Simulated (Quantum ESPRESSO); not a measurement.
TiSeS, 6 atoms in the cell. The cell holds a slab with vacuum, 6 atoms: a = 3.488 Å, b = 3.488 Å, c = 24.102 Å, α = 90.00°, β = 90.00°, γ = 120.00°. 

| Item | Value |
| --- | --- |
| Program | Quantum ESPRESSO 7.5 |
| Task | work function |
| Functional | PBEsol |
| Potentials or basis | SG15 PBE 1.2 |
| Cutoff | 952 eV |
| Density cutoff | 3810 eV |
| k mesh | 9 × 9 × 1 |
| Occupations | fermi-dirac, width 0.05 eV |
| Spin | no spin polarisation |
| Boundary across the vacuum | dipole |
| Tefield | yes |
| Dipfield | yes |
| Emaxpos | 0.9792 |
| Eopreg | 0.0415 |
| Eamp | 0 |
| Mixing mode | local-TF |
| Mixing beta | 0.3 |
| Most SCF iterations | 150 |
| SCF threshold | 6e-09 Ry |

Potentials or basis: SG15 PBE 1.2.

Command:

```bash
$ OMP_NUM_THREADS=1 mpirun -n 2 pw.x -nk 2 -in pw.in > pw.out
$ OMP_NUM_THREADS=1 mpirun -n 1 pp.x -in pp_density.in > pp_density.out
$ OMP_NUM_THREADS=1 mpirun -n 1 pp.x -in pp_potential.in > pp_potential.out
$ OMP_NUM_THREADS=1 mpirun -n 1 pp.x -in pp_elf.in > pp_elf.out
```

Hardware: 2 MPI ranks on Arm Neoverse V2 (shared host).

Estimate the wall time of this run.

Run time: 6.1 min on 2 MPI ranks on Arm Neoverse V2, with other jobs on the host, peak memory 0.8 GiB a rank. Counts: scf iterations 20, k pools 2, bands 33, k points 41, g dense 135933.
